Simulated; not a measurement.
# SrIn2 under changes of volume

One of the cells (29.807 Å³/atom); the others are scaled copies at fixed shape and fractional positions:

```
In Sr
1.0
     5.04445    0.00000    0.00000
    -2.52222    4.36862    0.00000
     0.00000    0.00000    8.11531
In Sr
4 2
Direct
  0.66667 0.33333 0.04651
  0.33333 0.66667 0.54651
  0.66667 0.33333 0.45349
  0.33333 0.66667 0.95349
  0.00000 0.00000 0.25000
  0.00000 0.00000 0.75000
```

The cell comes from a database or a generator and needn't be the stable form of this composition.

```yaml
Program: an electronic-structure code
Functional: PBE
Potentials_or_basis: built-in PAW
Cutoff: "420 eV (not typed: the program's choice for these potentials)"
k_mesh: 6 × 6 × 4
Occupations: fermi-dirac, width 0.05 eV
Spin: no spin polarisation
```

```tsv
volume (Å³/atom)	energy over the lowest point (meV/atom)	pressure (GPa)	largest force (eV/Å)
28.018	?	?	?
28.614	15.17	2.7	0.041
29.210	6.94	1.8	0.033
29.807	1.99	0.9	0.025
30.403	0.00	0.2	0.019
30.999	0.64	-0.5	0.012
31.595	3.57	-1.0	0.006
```

What does the run at 28.018 Å³/atom give?

Energy over the lowest point 27.07 meV/atom; pressure 3.7 GPa; largest force 0.050 eV/Å.

Worked out: A Birch-Murnaghan fit of order 3 (a polynomial in V^(-2/3)) to the other rows has its minimum at 30.55 Å³/atom with B0 = V·E''(V) = 35 GPa and B' = 5.1 at fixed shape and positions, which overstates the stiffness. It gives 27.14 meV/atom at 28.018 Å³/atom, against the run's 27.07, and -dE/dV = 3.8 GPa, against 3.7.

Energies are extrapolated to zero smearing.

Time and hardware: 7 timed runs behind this (PBE single point; inputs of 6 atoms) took 4.5 to 6.6 s of wall time each (median 6 s), on 2 threads of Arm Neoverse V1. Launch command: `dft run input.yaml --threads 2 --pin off --max-ram 5120MiB --backend cpu --events-out ev --progress --plain --runs-dir out`. The hosts were shared, and the program was a development build.
